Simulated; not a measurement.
# ZrSiS: properties at the relaxed cell

The task here is to estimate one member of a computed series from the others.

Method: DFT PBEsol, scalar-relativistic, plane waves, PAW.

## The structure to begin with

Symmetry: P4/nmm, No. 129, tetragonal system. Conventional cell: a = 3.518 Å, b = 3.518 Å, c = 8.032 Å, α = 90.00°, β = 90.00°, γ = 90.00°. Around Zr (site symmetry 4mm) lie 5 S at 2.64 to 2.81 Å and 4 Si at 2.80 Å. Around Si (site symmetry -4m2) lie 4 Si at 2.49 Å and 4 Zr at 2.80 Å. S (site symmetry 4mm) is surrounded by 5 Zr at 2.64 to 2.81 Å.

As a file:

```
Zr Si S
1.0
     3.51797    0.00000    0.00000
     0.00000    3.51797    0.00000
     0.00000    0.00000    8.03230
Zr Si S
2 2 2
Direct
  0.00000 0.50000 0.27096
  0.50000 0.00000 0.72904
  0.00000 0.00000 0.00000
  0.50000 0.50000 0.00000
  0.00000 0.50000 0.62026
  0.50000 0.00000 0.37974
```

This cell was relaxed beforehand with the same method: volume 16.57 Å³/atom, gap on the mesh none (metal).

Set-up of the first run:

Contents of input.yaml:

```yaml
crystal:
  lattice:
    - [3.482431805, 0.0, 0.0]
    - [0.0, 3.482431805, 0.0]
    - [0.0, 0.0, 7.9511640286]
  atoms:
    - { symbol: Zr, position: [0.0, 0.5, 0.2709649858] }
    - { symbol: Zr, position: [0.5, 0.0, 0.7290350142] }
    - { symbol: Si, position: [0.0, 0.0, 0.0] }
    - { symbol: Si, position: [0.5, 0.5, 0.0] }
    - { symbol: S, position: [0.0, 0.5, 0.6202626308] }
    - { symbol: S, position: [0.5, 0.0, 0.3797373692] }
basis:
  ecutwfc: 420
kpoints:
  mp_grid: { grid: [10, 10, 6] }
hamiltonian:
  xc: pbesol
scf:
  occupations: { method: gaussian, width: 0.1 }
output:
  forces: true
  stress: true
  eigenvalues: true
relax:
  adjacent_minimum: "off"
  f_tol: 0.01
  max_steps: 30
  cell: { stress_tol: 0.1, fix: [volume] }
```

Launch:

```console
> dft run input.yaml --threads 2 --pin off --max-ram 5120MiB --backend cpu --events-out ev --progress --plain --runs-dir out
```

Steps of the session up to this table: Volume × 0.97; The cell scaled to 1.03 of its volume; The cell scaled to 0.94 of its volume; The cell scaled to 1.06 of its volume; Point at V/V0 = 0.91; The cell scaled to 1.10 of its volume; The cell scaled to 0.88 of its volume.

One table of the session follows, with a row left open; its other results are not shown here.

It belongs to the step «Equation of state». 

| volume (Å³/atom) | energy above the lowest point (meV/atom) | pressure (GPa) |
| --- | --- | --- |
| 14.580 | 131.5 | 23.77 |
| 15.077 | 69.6 | 16.31 |
| 15.574 | 29.2 | 9.97 |
| 16.071 | ? | ? |
| 16.568 | 0.0 | -0.01 |
| 17.065 | 6.2 | -3.87 |
| 17.562 | 23.3 | -7.06 |
| 18.225 | 58.2 | -9.03 |

Estimate the missing values for volume (Å³/atom) = 16.071.

Worked estimate for «energy above the lowest point (meV/atom)». A straight line through the neighbours (15.574, 29.2) and (16.568, 0.0) gives 29.2 + (0.0 − 29.2) × (16.071 − 15.574) / (16.568 − 15.574) = 14.6; a parabola fitted to 4 rows on both sides gives 6.8.

**Answer.** energy above the lowest point (meV/atom): 6.9; pressure (GPa): 4.57. In «energy above the lowest point (meV/atom)» the line misses by +7.7 and the parabola by -0.1.

Timing: 7 of the runs behind this (PBEsol fixed-volume relaxation; inputs of 6 atoms) needed 49 s to 1.9 min of wall time each (median 59 s), on 2 threads of Intel Xeon at 2.7 GHz. The hosts were shared, and the program was a development build.
